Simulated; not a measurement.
## CaF2 (Fm-3m), two-dimensional strain map

Computed with DFT LDA, scalar-relativistic, plane waves, PAW. The runs took a 420 eV cutoff, a Γ-centred 8×8×8 mesh and Gaussian smearing (0.05 eV). No spin polarisation. Energies are free energies at this smearing, counted from the undisturbed cell; pressure is positive in compression.

Reference structure (as given, not relaxed at this level; it stands at -6.5 GPa):

```
CELL_PARAMETERS angstrom
0.00000 2.73125 2.73125
2.73125 0.00000 2.73125
2.73125 2.73125 0.00000
ATOMIC_POSITIONS crystal
Ca 0.00000 0.00000 0.00000
F 0.25000 0.25000 0.25000
F 0.75000 0.75000 0.75000
```

The cell is strained by p along both x and y and by q along z, fractional coordinates fixed. Points are written (p, q).

Energy above the undisturbed cell in meV/atom (a dash: not computed):

```csv
p \ q,-0.080,-0.040,0.000,0.040,0.080
-0.080,118.8,61.8,?,40.7,68.3
-0.040,18.7,-12.5,-15.8,4.4,44.8
0.000,2.0,-11.2,0.0,31.6,?
0.040,47.4,46.2,66.8,105.4,158.6
0.080,138.5,144.7,?,213.2,?
```

Fill in the withheld energies.

(-0.080, 0.000): 37.3; (0.000, 0.080): 80.1; (0.080, 0.000): 170.9; (0.080, 0.080): 268.6.

Run times: 25 of the runs behind this (LDA single point; inputs of 3 atoms) took 0.51 to 1.4 s of wall time each (median 0.88 s), on one thread (processor not recorded). Launch command: `dft run input.yaml --threads 1 --pin off --max-ram 1228MiB --backend cpu --events-out ev --progress --plain --runs-dir out`. The program was a development build.
